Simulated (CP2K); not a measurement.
## TaTi under changes of volume

One of the cells (17.573 Å³/atom); the others are scaled copies at fixed shape and fractional positions:

```
Ta Ti
1.0
     2.81864    0.00000    0.00000
    -0.92675    2.66193    0.00000
     0.00000    0.00000    4.68413
Ta Ti
1 1
Direct
  0.00000 0.00000 0.00000
  0.50000 0.50000 0.50000
```

The cell comes from a database or a generator and needn't be the stable form of this composition.

```yaml
Program: CP2K 2026.2
Functional: PBEsol
Potentials_or_basis: POTENTIAL_UZH Ta GTH-PBE-q13, Ti GTH-PBE-q12; TZVP-MOLOPT-PBE-GTH basis
Density_cutoff: 6123 eV
k_mesh: 10 × 10 × 6
Occupations: fermi-dirac, width 0.05 eV
Spin: no spin polarisation
```

```tsv
volume (Å³/atom)	energy over the lowest point (meV/atom)	pressure (GPa)
16.518	10.13	5.9
16.870	?	?
17.221	0.00	-0.9
17.573	5.38	-3.9
17.924	17.07	-6.6
18.276	34.36	-9.1
18.627	56.88	-11.4
```

**Question.** What does the run at 16.870 Å³/atom give?

**Answer.** Energy over the lowest point 1.38 meV/atom; pressure 2.3 GPa.

Worked out: A Birch-Murnaghan fit of order 3 (a polynomial in V^(-2/3)) to the other rows has its minimum at 17.11 Å³/atom with B0 = V·E''(V) = 155 GPa and B' = 3.3 at fixed shape and positions, which overstates the stiffness. It gives 1.35 meV/atom at 16.870 Å³/atom, against the run's 1.38, and -dE/dV = 2.3 GPa, against 2.3.

Energies are extrapolated to zero smearing.

Caveats: the potentials were made for another functional, which shifts forces and pressure; the basis of atomic orbitals isn't converged, which shifts pressures, moduli and gaps.

Timing: 7 timed runs behind this (PBEsol single point; inputs of 2 atoms) took 2.1 to 2.8 min of wall time each (median 2.7 min), on one thread of Intel Xeon Platinum 8488C (Sapphire Rapids). Launch command: `OMP_NUM_THREADS=1 cp2k.psmp -i tati_eos.inp -o tati_eos.out`. The hosts were shared with other jobs.
